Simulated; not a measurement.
Density of states of NiH (Fm-3m, a = 3.679 Å, b = 3.679 Å, c = 3.679 Å, α = 90.00°, β = 90.00°, γ = 90.00°), in states per eV and primitive cell, averaged over bins of 0.4 eV. The calculation used an electronic-structure code, DFT r2SCAN, scalar-relativistic, plane waves, PAW.

Plane waves to 500 eV, a k mesh through Γ of 20×20×20 on the computed 2-atom cell and Gaussian smearing (0.10 eV); no spin polarisation.

The cell is relaxed at this level. The states (both spins) are summed by tetrahedra on a 30×30×30 mesh at the self-consistent density. Energies are bin centres; the table starts no lower than −8 eV and ends at 6 eV, or lower where the solved bands end.

It is a metal at this level.

```tsv
E − E_F (eV)	total	Ni 3d	H 1s	Ni 4s
-7.85	0.78	0.26	0.43	0.08
-7.45	1.33	0.50	0.77	0.05
-7.05	0.41	0.09	0.30	0.01
-6.65	0.00	0.00	0.00	0.00
-6.25	0.00	0.00	0.00	0.00
-5.85	0.00	0.00	0.00	0.00
-5.45	0.00	0.00	0.00	0.00
-5.05	0.04	0.03	0.00	0.01
-4.65	0.18	0.14	0.01	0.04
-4.25	0.38	0.30	0.01	0.06
-3.85	1.22	1.07	0.02	0.10
-3.45	1.89	1.74	0.02	0.08
-3.05	1.20	1.13	0.01	0.02
-2.65	2.57	2.36	0.02	0.08
-2.25	2.43	2.29	0.01	0.07
-1.85	2.43	2.36	0.00	0.02
-1.45	2.51	2.44	0.01	0.02
-1.05	2.30	2.26	0.01	0.01
-0.65	3.74	3.69	0.02	0.01
-0.25	1.51	1.43	0.05	0.02
0.15	0.66	0.54	0.07	0.03
0.55	0.51	0.36	0.08	0.03
0.95	0.40	0.25	0.08	0.03
1.35	0.32	0.18	0.08	0.02
1.75	0.26	0.13	0.07	0.01
2.15	0.20	0.09	0.06	0.01
2.55	0.15	0.06	0.05	0.00
2.95	0.09	0.04	0.03	0.00
3.35	0.03	0.01	0.01	0.00
3.75	0.12	0.04	0.04	0.00
4.15	0.47	0.12	0.04	0.24
4.55	0.70	0.13	0.06	0.36
4.95	0.57	0.10	0.07	0.26
5.35	0.48	0.07	0.07	0.21
5.75	0.40	0.06	0.08	0.18
```

The columns after the total are the Löwdin projections on the occupied valence shells of the potentials. The rest of the total lies in shells that are empty in the free atom, which aren't projected, and between the atoms.

A ferromagnetic start lost its moments in a first run, so spin was left out; other magnetic orders weren't tried.

Whether NiH exists in this form wasn't checked.

Cost: 1 run of about 0.5 core-minutes, on Arm Neoverse V1 (shared hosts).